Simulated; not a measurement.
**HfIr3: computed properties**

Theory: DFT PBEsol, scalar-relativistic, plane waves, PAW.

Settings: cutoff 420 eV, Γ-centred mesh 12×12×12 on the computed 4-atom cell, Gaussian smearing of 0.10 eV; no spin polarisation.

The structure is relaxed at this level of theory with its symmetry kept. Whether it is the stable form of this composition wasn't checked.

```yaml
crystal:
  lattice:
    - [3.92368, 0.00000, 0.00000]
    - [0.00000, 3.92368, 0.00000]
    - [0.00000, 0.00000, 3.92368]
  atoms:
    - { symbol: Hf, position: [0.00000, 0.00000, 0.00000] }
    - { symbol: Ir, position: [0.00000, 0.50000, 0.50000] }
    - { symbol: Ir, position: [0.50000, 0.00000, 0.50000] }
    - { symbol: Ir, position: [0.50000, 0.50000, 0.00000] }
```

- Space group: Pm-3m (No. 221)
- Volume per atom: 15.10 Å³
- Formation energy from the elements' standard states (uncorrected): -0.773 eV/atom
- Kohn–Sham band gap: none (metal)
- Density of states at the Fermi level: 3.10 states/eV per cell
- Löwdin character within 0.5 eV of the Fermi level: Ir 5d 75 %, Hf 5d 11 %, unprojected 5 %
- Bulk modulus: 306 GPa
- Its pressure derivative: 4.7
- Bader charges (e): Hf (1 in the cell) 1.75, Ir (3 in the cell) -0.58

Spin-orbit coupling is left out, which matters for the bands of heavy elements.

Cost: 6 runs of about 2.4 core-minutes in all, on Arm Neoverse V2 (shared hosts).